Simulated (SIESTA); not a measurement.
**MnNi3 in SIESTA: the effect of strain zz**

The system is MnNi3.

```
Ni Mn
1.0
     3.59300    0.00000    0.00000
     0.00000    3.59300    0.00000
     0.00000    0.00000    3.44928
Ni Mn
3 1
Cartesian
  1.7965 1.7965 0.0000
  1.7965 0.0000 1.7246
  0.0000 1.7965 1.7246
  0.0000 0.0000 0.0000
```

The cell isn't the ideal one: cell strained along z.

Alike in all runs:

| Item | Value |
| --- | --- |
| Program | SIESTA 5.4.2 |
| Task | band structure |
| Functional | PBEsol |
| Potentials or basis | PseudoDojo 0.4 standard (PBEsol files) |
| Basis | DZP (energy shift 0.003 Ry; two zetas on semicore shells) |
| Grid cutoff | 800 Ry |
| Energy shift | 0.003 Ry |
| k mesh | 7 × 7 × 7 |
| Occupations | fermi-dirac, width 0.05 eV |
| Spin | collinear spin, ferromagnetic start |
| Starting moments | [1.0, 1.0, 1.0, 4.0] μB |

Q: One run gave: pressure -11.1 GPa; moment 4.79 μB. Which strain zz did it use?
A. -0.02
B. -0.04
C. 0.04
D. 0.02
E. 0

A: A.

```csv
strain zz,pressure (GPa),moment (μB)
-0.04,-7.9,4.72
-0.02,-11.1,4.79
0,-14.3,4.86
0.02,-17.4,4.93
0.04,-19.2,4.99
```

Caveats: short orbitals over semicore shells can move pressures by several GPa; the basis of atomic orbitals isn't converged, which shifts pressures, moduli and gaps.

Cost: 5 timed runs behind this (PBEsol band structure; inputs of 4 atoms) took 2.5 to 3.2 min of wall time each (median 2.7 min), on one thread of Intel Xeon Platinum 8488C (Sapphire Rapids). Launch command of the longest: `siesta MnNi3.fdf > MnNi3.out 2>&1`. The hosts were shared with other jobs.
